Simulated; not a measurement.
# TlCrS2: magnetic order and moments, part 2 of 2

The task, for TlCrS2: sweep the held total moment.

DFT PBEsol, scalar-relativistic, plane waves, PAW. Earlier steps stand in the parts before.

### 9 Held total moment set to 3.5 μB

input.yaml

```yaml
crystal:
  lattice:
    - [1.7690004593, 1.0213328914, 7.30667]
    - [-1.7690004593, 1.0213328914, 7.30667]
    - [0.0, -2.0426657827, 7.30667]
  atoms:
    - { symbol: Cr, position: [0.0, 0.0, 0.0] }
    - { symbol: Tl, position: [0.8333, 0.8333, 0.8333] }
    - { symbol: S, position: [0.61, 0.61, 0.61] }
    - { symbol: S, position: [0.39, 0.39, 0.39] }
basis:
  ecutwfc: 420
kpoints:
  mp_grid: { grid: [12, 12, 12] }
hamiltonian:
  xc: pbesol
scf:
  occupations: { method: gaussian, width: 0.1 }
  lower_state_search: "off"
output:
  forces: true
  stress: true
  eigenvalues: true
magnetization:
  spin_polarized: true
  initial_magnetization: 3.5
  spin_locking: { lock_magnetization: hard }
```

Run with:

```sh
$ dft run input.yaml --threads 1 --pin off --max-ram 2560MiB --backend cpu --events-out ev --progress --plain --runs-dir out
```

The log of the run (excerpt; [...] marks lines left out):

```text
[...]
SCF converged after 14 iterations
Stability checked in part: among states of this total moment the steps that led to this state did not find it unstable. No probe was made; neither looks for a lower state of another moment (fixed_total_moment; see scf.lower_state_search)
an eigenvalue changed by more than its tolerance at an iteration that met the thresholds in force, so the SCF went on 2 times, its first undamped step at iteration 12: the last check found none over its tolerance
Magnetization: 3.5000 μB (21.2500 up, 17.7500 down)
Absolute magnetization: 3.5504 μB (∫|ρ↑−ρ↓|, with the PAW one-centre terms)
Spin contamination: 0.0515 ħ² per cell (⟨S²⟩ above its minimum at these occupations)
Per-site moments (μB) at R_I (Å): [(2.702953493978404, 0.9861580245988468), (0.0819862747804714, 1.3033205768036713), (0.054342098329864294, 0.9861580245988468), (0.061717697774636406, 0.9861580245988468)]
Free energy (F): -16416.675205 eV
[...]
E sigma→0 (E₀):  -16416.672278 eV
Entropy (-TS):   -0.005852 eV (-1.463 meV/atom)
Fermi energy:    9.380578 (↑ 10.183904, ↓ 8.577251) eV
[...]
--- Forces (eV/Å), atoms counted from 1 ---
  atom   1  Cr    -0.00000000     0.00000000     0.03467727
  atom   2  Tl    -0.00000000     0.00000000     0.00430551
  atom   3  S      0.00000000    -0.00000000    -0.00770424
  atom   4  S      0.00000000    -0.00000000    -0.03127918
[...]
--- Stress (GPa, compression-positive) ---
       -0.315677      -0.000000      -0.000000
       -0.000000      -0.315677       0.000000
       -0.000000       0.000000       0.785073
  P = ⅓ Tr σ = 0.0512 GPa (0.512 kbar)
--- Band table (eV; the first three rows and the last of 378) ---
  k-point 0 ↑: bands = ["-62.7550", "-34.2372", "-34.2239", "-34.2239", "-4.7119", "-3.0298", "-1.7056", "-1.6586", "-1.6586", "-1.3737", "-1.3737", "1.3333", "5.7168", "5.7168", "6.1136", "7.1206", "8.2527", "8.2527", "8.8202", "8.8202", "9.3943", "11.9354", "11.9354", "14.2227", [...]
[...]
```

Wall time 2.1 min (1 thread of Arm Neoverse V1, shared host); peak memory 0.77 GiB.

This run gives -4104.1681 eV/atom at zero smearing, pressure 0.05 GPa, largest force 0.035 eV/Å and no gap on the mesh. Site moments in spheres: Cr +2.70, Tl +0.08, S +0.05, S +0.06 μB; cell moment 3.50 μB.

### 10 Held total moment set to 4 μB

input.yaml: that of step 9 with these lines changed.

```diff
@@ -25,3 +25,3 @@
   spin_polarized: true
-  initial_magnetization: 3.5
+  initial_magnetization: 4.0
   spin_locking: { lock_magnetization: hard }
```

Run with:

```sh
$ dft run input.yaml --threads 1 --pin off --max-ram 2560MiB --backend cpu --events-out ev --progress --plain --runs-dir out
```

The log of the run (excerpt; [...] marks lines left out):

```text
Warning: output.stress: scf.convergence.dr2_threshold = 1e-7 eV (the SCF's general default) is looser than the 4e-10 eV advised for a printed stress (1e-10 eV for each atom of the cell: 4). What an SCF threshold leaves in a stress goes as its square root, and in the free energy as the [...]
Warning: RAYON_NUM_THREADS=1 ignored (pool sized by the plan → 1); use --threads N
[...]
Pseudopotentials: kind: paw
Pseudopotential: Cr, paw, valence charge 14, recommended cutoff 420 eV (normal), Cr.paw
Pseudopotential: Tl, paw, valence charge 13, recommended cutoff 420 eV (normal), Tl.paw
Pseudopotential: S, paw, valence charge 6, recommended cutoff 420 eV (normal), S.paw
Functional definition: PBEsol
[...]
Crystal: 4 atoms, lattice volume = 79.207 Å³
Basis set: ecut = 420 eV, 1531 PW (Γ), FFT grids on a1−a3, a2−a3, a3, exchange–correlation on 48×48×108 points (8 copies of the dense FFT grid, shifted against one another)
Bands: 26, of which v1, the nominal top of the filled ones, is band 20 counted from 1 (19 counted from 0)
[...]
Magnetization: 4.0000 μB (21.5000 up, 17.5000 down)
Absolute magnetization: 4.0037 μB (∫|ρ↑−ρ↓|, with the PAW one-centre terms)
Spin contamination: 0.0438 ħ² per cell (⟨S²⟩ above its minimum at these occupations)
Per-site moments (μB) at R_I (Å): [(2.7915710576244863, 0.9861580245988468), (0.13701776499815183, 1.3033205768036713), (0.14293390519464216, 0.9861580245988468), (0.15275404899749445, 0.9861580245988468)]
Free energy (F): -16416.175016 eV
[...]
E sigma→0 (E₀):  -16416.171039 eV
Entropy (-TS):   -0.007954 eV (-1.988 meV/atom)
Fermi energy:    9.429236 (↑ 10.612866, ↓ 8.245607) eV
[...]
--- Forces (eV/Å), atoms counted from 1 ---
  atom   1  Cr    -0.00000000    -0.00000000    -0.01844271
  atom   2  Tl     0.00000000    -0.00000000    -0.02134970
  atom   3  S      0.00000000     0.00000000     0.08509113
  atom   4  S      0.00000000    -0.00000000    -0.04530843
[...]
--- Stress (GPa, compression-positive) ---
        0.258753      -0.000000      -0.000000
       -0.000000       0.258753       0.000000
       -0.000000       0.000000       2.102377
  P = ⅓ Tr σ = 0.8733 GPa (8.733 kbar)
--- Band table (eV; the first three rows and the last of 378) ---
[... band rows left out ...]
[...]
```

It took 1.8 min on 1 thread of Arm Neoverse V1, shared host; peak memory 0.77 GiB.

This run gives -4104.0428 eV/atom at zero smearing, pressure 0.87 GPa, largest force 0.085 eV/Å and no gap on the mesh. Site moments in spheres: Cr +2.79, Tl +0.14, S +0.14, S +0.15 μB; cell moment 4.00 μB.

### 11 What the held total moment changes

The total moment of the cell is held at each value, at fixed atoms.

| held moment (μB/cell) | energy above the lowest (meV/atom) | pressure (GPa) |
| --- | --- | --- |
| 0.00 | 248 | -6.0 |
| 0.50 | 215 | -4.3 |
| 1.50 | 147 | -4.2 |
| 2.00 | 83.0 | -2.9 |
| 2.50 | 23.8 | -1.5 |
| 3.00 | 0.00 | -0.2 |
| 3.50 | 66.8 | 0.1 |
| 4.00 | 192 | 0.9 |

These runs hit the time limit and are left out: 1 μB.

### 12 Results

What follows sums up all 2 parts.

| quantity | value |
| --- | --- |
| held moment of lowest energy | 3.00 μB/cell |

**Reading.** The energy is lowest at 3.00 μB per cell on this grid, 248 meV/atom under the state without net moment. The pressure climbs by 6.9 GPa from the first to the last point: a larger moment wants a larger cell. Spin-orbit coupling is left out for Tl.
